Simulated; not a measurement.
AlGaAs$_{2}$: do energies and stresses tell the same story?

All numbers below come from an electronic-structure code, DFT PBE, scalar-relativistic, plane waves, PAW.

Plane waves to 420 eV, a k mesh through Γ of 12×12×12 on the computed 4-atom cell and Gaussian smearing (0.02 eV); no spin polarisation.

Relaxed cell: R3m, a = 4.057 Å, b = 4.057 Å, c = 19.872 Å, α = 90.00°, β = 90.00°, γ = 120.00°, 4 atoms in the primitive cell. Whether it is the stable form of this composition wasn't checked.

Energies at zero smearing and pressures from the stress tensor, at volumes with shape and atoms relaxed:
| V (Å³/atom) | E − E(first) (meV/atom) | P (GPa) |
| --- | --- | --- |
| 22.190 | 0.00 | 4.56 |
| 22.898 | -14.55 | 2.09 |
| 23.607 | -19.06 | 0.00 |
| 24.315 | -15.05 | -1.77 |
| 25.023 | -3.85 | -3.26 |

Problem. Check P = −dE/dV between neighbouring volumes, and get the bulk modulus from the pressures alone.

Solution. With 1 eV/Å³ = 160.2 GPa:
| middle V (Å³/atom) | −ΔE/ΔV (GPa) | mean P (GPa) |
| --- | --- | --- |
| 22.544 | 3.292 | 3.327 |
| 23.253 | 1.020 | 1.049 |
| 23.961 | -0.906 | -0.881 |
| 24.669 | -2.535 | -2.514 |

The two differ by 0.03 GPa at most. The mean of two end pressures misses the average over a step by about ΔV² P″/12, up to 0.03 GPa here; with that taken off 0.00 GPa remains. Around V = 23.607 Å³/atom, the two neighbours give B = −V ΔP/ΔV = 23.607 × 3.86 / 1.416 = 64.3 GPa, against B0 = 64.0 GPa from the Birch–Murnaghan fit of the energies.

Wall-clock times with 4 atoms in the input, where recorded: PBE cell relaxation, 58 s on 4 threads of Arm Neoverse V2; PBE fixed-volume relaxation (4 runs), 93 s to 2.3 min each on one thread of Intel Xeon Platinum 8259CL (Skylake/Cascade Lake); PBE single point, 4.5 min on one thread of Intel Xeon Platinum 8259CL (Skylake/Cascade Lake). The times give a sense of scale, and aren't a controlled comparison. The hosts were shared with other jobs. The program was a development build.
